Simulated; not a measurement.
NbRu under compression and expansion

```
Nb Ru
1.0
     3.00000    0.00000    0.00000
     0.00000    3.00000    0.00000
     0.00000    0.00000    3.38000
Nb Ru
1 1
Direct
  0.00000 0.00000 0.00000
  0.50000 0.50000 0.50000
```

The cell is COD entry 1538200, as deposited and not checked against the literature; nothing was relaxed.

Spin polarisation is left out, and whether a magnetic state lies lower isn't shown here.

Methods: DFT, PBEsol, all-electron LAPW, scalar-relativistic; DFT, PBEsol, PAW with the program's default frozen-core files, scalar-relativistic.

For LAPW: a Γ-centred 11×11×10 k mesh, Fermi–Dirac smearing of 0.05 eV, basis error target 0.5 meV/atom, no spin polarisation. PAW takes a cutoff of 420 eV at this cell (files made with PBE, cores remade for this functional). The runs share mesh, smearing and spin set-up. Plane-wave (PAW) pressures include the program's estimate of the Pulay term.

The cell above is scaled evenly, with fractional coordinates and shape held.

```tsv
V/V(cell)	V (Å³/atom)	P, LAPW (GPa)	P, PAW (GPa)	free energy over the lowest listed, PAW (meV/atom)
0.9400	14.297	23.80	23.80	81.8
0.9600	14.602	16.72	16.74	43.5
0.9800	14.906	10.35	10.36	17.8
0.9900	15.058	7.40	7.41	9.4
1.0000	15.210	4.59	4.61	3.7
1.0100	15.362	1.93	1.95	0.6
1.0200	15.514	-0.60	-0.58	0.0
1.0400	15.818	-5.28	-5.26	5.6
1.0600	16.123	-9.49	-9.48	19.7
```

Task: What do Birch–Murnaghan fits to the pressures give?

Result: LAPW: V0 = 15.48 Å³/atom, B0 = 254 GPa, B0′ = 4.2; PAW: V0 = 15.48 Å³/atom, B0 = 254 GPa, B0′ = 4.2.

PAW's V0 lies 0.01 % from the all-electron value and its B0 0.0 %. With shape and internal coordinates held, B0 is an upper bound to the relaxed modulus.

Timing: 18 timed runs behind this (inputs of 2 atoms) took 2.7 to 57 s of wall time each (median 18 s), on one thread of Arm Neoverse V1 or Intel Xeon 6975P-C (Granite Rapids). Launch command: `dft run input.yaml --threads 1 --pin off --max-ram 3072MiB --backend cpu --events-out ev --progress --plain --runs-dir out`. The hosts were shared, and the program was a development build.
